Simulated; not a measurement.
The system is In2Te3.

```
Te In
1.0
    -2.23709    6.70678    3.22436
     2.23709   -6.70678    3.22436
     2.23709    6.70678   -3.22436
Te In
3 2
Direct
  0.37098 0.02343 0.34755
  0.97318 0.97318 0.00000
  0.67588 0.02343 0.65245
  0.07875 0.24005 0.83869
  0.40136 0.24005 0.16131
```

The cell is a database's computed one.

Base run:

* Program: an electronic-structure code
* Functional: PBE
* Potentials or basis: built-in PAW
* Cutoff: 420 eV (not typed: the program's choice for these potentials)
* k mesh: 7 × 7 × 7
* Occupations: fermi-dirac, width 0.05 eV
* Spin: no spin polarisation

Its results: band gap on the k mesh 0.13 eV, indirect (least direct gap 0.20 eV); pressure 0.0 GPa; largest force 0.060 eV/Å.

The run is repeated on the same cell with these changes: functional from PBE to PBEsol. What comes out?

Band gap on the k mesh none (metal or under the smearing width); pressure -1.8 GPa; largest force 0.103 eV/Å.

PBEsol binds more tightly than PBE, so the same cell stands under less pressure.

Caveats: spin-orbit coupling is left out, which moves the levels of the heavy elements; the PAW data sets come from PBE, with cores solved anew for the run's functional, which leaves a small shift of forces and pressure (some runs).

Wall-clock times with 5 atoms in the input: PBEsol band structure, 52 s; PBE band structure, 53 s. They ran on 2 threads of Intel Xeon Platinum 8259CL (Skylake/Cascade Lake). This isn't a like-for-like benchmark. The hosts were shared with other jobs. The program was a development build.
